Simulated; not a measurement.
## CaF2: frozen-core PAW against all-electron methods

```
CELL_PARAMETERS angstrom
-0.05462 2.70394 2.70394
2.70394 -0.05462 2.70394
2.70394 2.70394 -0.05462
ATOMIC_POSITIONS crystal
Ca 0.00000 0.00000 0.00000
F 0.25000 0.25000 0.25000
F 0.75000 0.75000 0.75000
```

Atoms are numbered in the order listed.

The cell is COD entry 5000222, as deposited and not checked against the literature; nothing was relaxed. The listed cell was then made from it by scaling, straining or moving an atom.

Levels of theory: DFT, PBE, PAW with the program's default frozen-core files, scalar-relativistic; DFT, PBE, all-electron PAW with datasets made for the crystal, scalar-relativistic; DFT, PBE, all-electron LAPW, scalar-relativistic.

For PAW: a Γ-centred 8×8×8 k mesh, Fermi–Dirac smearing of 0.02 eV, cutoff 420 eV, no spin polarisation. The crystal-made all-electron datasets (AE datasets) take a cutoff of 320 eV at this cell. LAPW targets a basis error of 1 meV/atom. The runs share mesh, smearing and spin set-up. Plane-wave (PAW) pressures include the program's estimate of the Pulay term.

Stress and pressure are positive in compression.

The change that made this cell: equal xy, yz and zx engineering shear strains of -2 %.

```json
{"quantity": "pressure (GPa)", "PAW": "2.31", "AE datasets": "2.29", "LAPW": "2.29"}
{"quantity": "stress yz (GPa)", "PAW": "0.84", "AE datasets": "0.84", "LAPW": "0.84"}
{"quantity": "stress xz (GPa)", "PAW": "0.84", "AE datasets": "0.84", "LAPW": "0.84"}
{"quantity": "stress xy (GPa)", "PAW": "0.84", "AE datasets": "0.84", "LAPW": "0.84"}
{"quantity": "force on F2, y (eV/Å)", "PAW": "0.059", "AE datasets": "0.059", "LAPW": "0.059"}
{"quantity": "band gap (eV)", "PAW": "7.302", "AE datasets": "7.294", "LAPW": "7.294"}
{"quantity": "field gradient Vzz at Ca1 (10²¹ V/m²)", "PAW": "-0.91", "AE datasets": "-0.91", "LAPW": "–"}
{"quantity": "field gradient Vzz at F2 (10²¹ V/m²)", "PAW": "-0.08", "AE datasets": "-0.08", "LAPW": "–"}
```

PAW's pressure differs from the LAPW value by +0.03 GPa.

Run times: 3 timed runs behind this (inputs of 3 atoms) took 1.6 to 9.3 s of wall time each, on one thread of Intel Xeon 6975P-C (Granite Rapids). Launch command: `dft run input.yaml --threads 1 --pin off --max-ram 4096MiB --backend cpu --events-out ev --progress --plain --runs-dir out`. The hosts were shared with other jobs. The program was a development build.
